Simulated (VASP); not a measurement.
The system is LuSb.

```
CELL_PARAMETERS angstrom
0.00000 3.00067 3.00067
3.00067 0.00000 3.00067
3.00067 3.00067 0.00000
ATOMIC_POSITIONS crystal
Lu 0.00000 0.00000 0.00000
Sb 0.50000 0.50000 0.50000
```

The cell is a database's computed one.

Program: VASP 6.6.1. Alike in all runs: task band structure; potentials or basis VASP PAW PBE potentials, release 64 (Lu, Sb); cell as given; k mesh 10 × 10 × 10; cutoff (eV) 520; smearing methfessel-paxton 0.1 eV. Hardware: 4 MPI ranks on Intel(R) Xeon(R) 6975P-C (Granite Rapids), on a shared host.

Order these runs on this cell by their wall time, lowest first.
A. level LDA; spin off; further INCAR settings ALGO = Fast; EDIFF = 1e-06
B. level r2SCAN; spin off; further INCAR settings ALGO = Normal; EDIFF = 1e-06
C. level PBEsol; spin SOC, no magnetisation; further INCAR settings ALGO = Fast; EDIFF = 1e-06

A (30 s), B (78 s), C (230 s).
